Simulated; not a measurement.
**Stress against strain in MoS2**

```xyz
3
Lattice="1.5815 0.9131 6.1233 -1.5815 0.9131 6.1233 0.0000 -1.8262 6.1233" Properties=species:S:1:pos:R:3 pbc="T T T"
Mo    0.0000    0.0000    0.0000
S     0.0000    0.0000   13.7481
S     0.0000    0.0000   10.7446
```

Atoms are numbered in the order listed.

The geometry is COD entry 9007661, unchecked; take it as a test cell.

Computed with an electronic-structure code, DFT, PBEsol, all-electron LAPW, scalar-relativistic.

Numerical set-up: a Γ-centred 13×13×13 k mesh, Fermi–Dirac smearing of 0.05 eV, basis error target 0.5 meV/atom, no spin polarisation.

The strain is applied along the Cartesian axes of the cell as listed (γ is the engineering shear, twice εxy = εyz = εzx). Fractional coordinates are held (clamped ions).

σ is the change of stress from the unstrained cell, whose pressure is 4.25 GPa (positive in compression); in σ tension is positive, so slopes are stress–strain coefficients at that pressure.

Only quantities that a quadratic follows smoothly over the whole series are listed; rougher ones are left out.

| γ | σxy (GPa) | σyz (GPa) |
| --- | --- | --- |
| -0.0300 | -2.83 | -4.73 |
| -0.0200 | -1.86 | -3.13 |
| -0.0100 | -0.92 | -1.55 |
| 0.0000 | 0.00 | 0.00 |
| 0.0200 | 1.76 | 3.02 |
| 0.0300 | 2.60 | 4.48 |

Question: Fit the series and read off the stiffness at zero strain.

Answer: Least-squares fits y = p0 + p1 x + p2 x² to the rows give σxy (GPa): p1 = 90.5, p2 = -130; σyz (GPa): p1 = 154, p2 = -140.

Question: One run, at γ = 0.0100, is withheld. Predict its row.

Answer: The fits give 0.89, 1.52; the run gave 0.89, 1.52.

Cost: 7 timed runs behind this (inputs of 3 atoms) needed 2.9 to 15 min of wall time each (median 13 min), on one thread of Intel Xeon Platinum 8488C (Sapphire Rapids). Launch command: `dft run input.yaml --threads 1 --pin off --max-ram 6144MiB --backend cpu --events-out ev --progress --plain --runs-dir out`. The hosts were shared, so the times are rough. The program was a development build.
